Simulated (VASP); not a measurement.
Write the native input for VASP 6.6.1 that does the following.

```
Task                   : band structure
Functional             : BLYP
Potentials or basis    : VASP PAW PBE potentials, release 64 (Rb_sv, Cl)
Cutoff                 : 520 eV
k mesh                 : 7 × 7 × 7
Occupations            : fermi-dirac, width 0.05 eV
Spin                   : no spin polarisation
Further INCAR settings : ALGO = Fast; EDIFF = 1e-06; NBANDS = 15
```

Crystal: RbCl.

```xyz
2
Lattice="3.9360 0.0000 0.0000 0.0000 3.9360 0.0000 0.0000 0.0000 3.9360" Properties=species:S:1:pos:R:3 pbc="T T T"
Rb    0.0000    0.0000    0.0000
Cl    1.9680    1.9680    1.9680
```

Measurements of this composition are mostly on another form, of space group No. 225.

The input as run:

POSCAR

```
RbCl
1.0
    3.9359705100      0.0000000000      0.0000000000
    0.0000000000      3.9359705100      0.0000000000
    0.0000000000      0.0000000000      3.9359705100
Rb Cl
1 1
Direct
    0.0000000000      0.0000000000      0.0000000000
    0.5000000000      0.5000000000      0.5000000000
```

INCAR.step1

```
SYSTEM = RbCl
  PREC = Accurate
  ENCUT = 520
  EDIFF = 1E-6
  ISMEAR = -1
  SIGMA = 0.05
  LREAL = .False.
  LASPH = .True.
  NELM = 60
  ALGO = Fast
  ISIF = 2
  LWAVE = .False.
  LCHARG = .True.
  GGA = B5
  ALDAX = 1.0
  AGGAX = 1.0
  AGGAC = 1.0
  ALDAC = 0.0
  NBANDS = 15
```

KPOINTS.step1

```
Automatic mesh
0
Gamma
  7 7 7
  0 0 0
```

INCAR.step2

```
SYSTEM = RbCl
  PREC = Accurate
  ENCUT = 520
  EDIFF = 1E-6
  ISMEAR = 0
  SIGMA = 0.05
  LREAL = .False.
  LASPH = .True.
  NELM = 60
  ALGO = Fast
  ISIF = 2
  LWAVE = .False.
  LCHARG = .False.
  GGA = B5
  ALDAX = 1.0
  AGGAX = 1.0
  AGGAC = 1.0
  ALDAC = 0.0
  NBANDS = 15
  ICHARG = 11
```

KPOINTS.step2

```
path GXMGRX,MR
20
line-mode
reciprocal
 0.0000000000  0.0000000000  0.0000000000  G
 0.0000000000  0.5000000000  0.0000000000  X

 0.0000000000  0.5000000000  0.0000000000  X
 0.5000000000  0.5000000000  0.0000000000  M

 0.5000000000  0.5000000000  0.0000000000  M
 0.0000000000  0.0000000000  0.0000000000  G

 0.0000000000  0.0000000000  0.0000000000  G
 0.5000000000  0.5000000000  0.5000000000  R

 0.5000000000  0.5000000000  0.5000000000  R
 0.0000000000  0.5000000000  0.0000000000  X

 0.5000000000  0.5000000000  0.0000000000  M
 0.5000000000  0.5000000000  0.5000000000  R
```

Potentials or basis: VASP PAW PBE potentials, release 64 (Rb_sv, Cl).

Run with:

```sh
$ cat potpaw_PBE.64/Rb_sv/POTCAR potpaw_PBE.64/Cl/POTCAR > POTCAR
$ cp INCAR.step1 INCAR
$ cp KPOINTS.step1 KPOINTS
$ mpirun -np 1 vasp_std > vasp.out
$ cp INCAR.step2 INCAR
$ cp KPOINTS.step2 KPOINTS
$ mpirun -np 1 vasp_std > vasp.out
```

It gave:

| Property | Result |
| --- | --- |
| Band gap on the k mesh | 5.05 eV, indirect (least direct gap 5.12 eV) |
| Band gap along the path | 5.03 eV, indirect (least direct gap 5.12 eV) |

Caveat: the log is that of the step along the path at fixed density, whose energy, stress, charges and moments have no meaning.

Run time: 46 s on 1 thread of Intel(R) Xeon(R) 6975P-C (Granite Rapids), with other jobs on the host, peak memory 0.23 GiB.
